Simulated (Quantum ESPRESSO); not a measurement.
AlAs: single point with PBE

The system is AlAs.

```
CELL_PARAMETERS angstrom
0.00000 2.83040 2.83040
2.83040 0.00000 2.83040
2.83040 2.83040 0.00000
ATOMIC_POSITIONS crystal
As 0.75000 0.75000 0.75000
Al 0.00000 0.00000 0.00000
```

```
Program             : Quantum ESPRESSO 7.5
Task                : single point
Functional          : PBE
Potentials or basis : SSSP 1.3 efficiency PBE
Cutoff              : 748 eV
Density cutoff      : 5987 eV
k mesh              : 8 × 8 × 8
Occupations         : fermi-dirac, width 0.05 eV
Spin                : no spin polarisation
Mixing beta         : 0.5
Most SCF iterations : 120
SCF threshold       : 4e-10 Ry
```

```yaml
Pressure: 2.7 GPa
Band_gap_on_the_k_mesh: 1.43 eV, indirect (least direct gap 2.07 eV)
```

Levels at points of the mesh, in eV from the valence-band top:
```csv
k point,band 2,band 3,band 4,band 5,band 6,band 7
"(0.00, 0.00, 0.00)",0.00,0.00,0.00,2.07,4.29,4.29
"(0.00, 0.00, -0.50)",-5.57,-0.82,-0.82,2.14,4.68,4.68
"(0.00, -0.50, -0.50)",-5.43,-2.17,-2.17,1.43,2.28,10.39
```

Wall time 18 s on 1 thread of Intel(R) Xeon(R) Platinum 8375C CPU @ 2.90GHz (Ice Lake), on a shared host, peak memory 0.25 GiB.

A k mesh can miss the band edges. PBE gaps usually lie below the measured ones, often by a third to a half.
